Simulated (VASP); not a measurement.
# BN, relaxation with set parts of the cell free: which settings are enough?

BN, sheet, 2 atoms in the cell. PBE, constrained relaxation; PAW potentials B, N (PBE set). VASP 6.6.1.

Wanted: in-plane lengths a, b within 0.2 %.

The series start from Vacuum (Å): 12; Cutoff ENCUT (eV): 550; k mesh: 8 × 8 × 1; EDIFFG: -0.01. Each series keeps the choices made before it, and each single choice may use up half of a tolerance. Times cover all steps of a run.

## Vacuum (Å)

| Vacuum (Å) | In-plane lengths a, b, largest deviation against the largest value | Time (s) |
|---|---|---|
| 8 | 0.002 % | 34 |
| 12 | 0.0008 % | 90 |
| 16 | 0.0004 % | 78 |
| 20 (reference) | 0 % | 96 |

## Cutoff ENCUT (eV)

| Cutoff ENCUT (eV) | In-plane lengths a, b, largest deviation against the largest value |
|---|---|
| 350 | 0.89 % |
| 400 | 0.34 % |
| 450 | 0.067 % |
| 500 | 0.013 % |
| 550 | 0.022 % |
| 600 | 0.017 % |
| 700 (reference) | 0 % |

## k mesh

| k mesh | In-plane lengths a, b, largest deviation against the largest value | Time (s) |
|---|---|---|
| 4 × 4 × 1 | 0.017 % | 18 |
| 6 × 6 × 1 | 0.0076 % | 24 |
| 8 × 8 × 1 | 0.0012 % | 30 |
| 10 × 10 × 1 | 0.0008 % | 45 |
| 14 × 14 × 1 (reference) | 0 % | 68 |

## EDIFFG

| EDIFFG | In-plane lengths a, b, largest deviation against the largest value | Time (s) |
|---|---|---|
| -0.05 | 0.038 % | 13 |
| -0.02 | 0.012 % | 15 |
| -0.01 | 0 % | 18 |
| -0.005 (reference) | 0 % | 15 |

## Question

The rows run from the loosest to the tightest. For each series: choose the loosest value from which every tighter one stays within half of the tolerance.

## Answer

- Vacuum (Å): 8
- Cutoff ENCUT (eV): 450
- k mesh: 4 × 4 × 1
- EDIFFG: -0.05

## All choices together

| Input | In-plane lengths a, b, largest deviation against the largest value | Time (s) |
|---|---|---|
| cell relaxed without constraints, so the vacuum is free to shrink (naive) | 0.014 % | 228 |
| chosen settings | 0.1 % | 13 |
| reference settings throughout | 0 % | 334 |

The tolerance is met.

Values of the reference run: In-plane lengths a, b: 2.512, 2.512 Å.

## The input

INCAR.step1:
```
SYSTEM = BN
  PREC = Accurate
  ENCUT = 450
  EDIFF = 1E-7
  ISMEAR = 0
  SIGMA = 0.05
  LREAL = .FALSE.
  LASPH = .TRUE.
  NELM = 100
  ALGO = Normal
  LWAVE = .FALSE.
  LCHARG = .FALSE.
  IBRION = 2
  NSW = 50
  ISIF = 3
  EDIFFG = -0.05
  POTIM = 0.5
  LATTICE_CONSTRAINTS = .TRUE. .TRUE. .FALSE.
  ISYM = 0
  KPAR = 2
```

INCAR.step3, as INCAR.step1 but for:
```
- IBRION = 2
- NSW = 50
- ISIF = 3
- EDIFFG = -0.05
- POTIM = 0.5
- LATTICE_CONSTRAINTS = .TRUE. .TRUE. .FALSE.
+ NSW = 0
+ ISIF = 2
```

KPOINTS:
```
Automatic mesh
0
Gamma
  4 4 1
  0 0 0
```

POSCAR.step1:
```
BN
1.0
   -1.2716450000     -2.2197560000      0.0000000000
    2.5582020000      0.0000000000      0.0000000000
    0.0000000000      0.0000000000      8.0534810000
B N
1 1
Direct
    0.0004440000      0.0078120000      0.4966796200
    0.6422660000      0.2949220000      0.5033203800
```

POSCAR.step3:
```
BN
1.0
   -1.2512411857     -2.1756918651      0.0000000000
    2.5109354024      0.0034961766      0.0000000000
    0.0000000000      0.0000000000      8.0534810000
B N
1 1
Direct
    0.9877892550      0.9844666006      0.4999145580
    0.6549207450      0.3182673994      0.5000854420
```

Commands (each step's output is kept before the next begins):
```
cat potpaw_PBE.64/B/POTCAR potpaw_PBE.64/N/POTCAR > POTCAR
cp INCAR.step1 INCAR
cp POSCAR.step1 POSCAR
mpirun -np 4 vasp_std > vasp.out
cp CONTCAR POSCAR
mpirun -np 4 vasp_std > vasp.out
# POSCAR: the CONTCAR of the step before
cp INCAR.step3 INCAR
cp POSCAR.step3 POSCAR
mpirun -np 4 vasp_std > vasp.out
```

The naive input happens to agree within the tolerance here, in 228 s.

The chosen input took VASP 6.6.1 13 s on 4 cores (Intel Xeon Platinum 8488C (Sapphire Rapids)), a shared host.
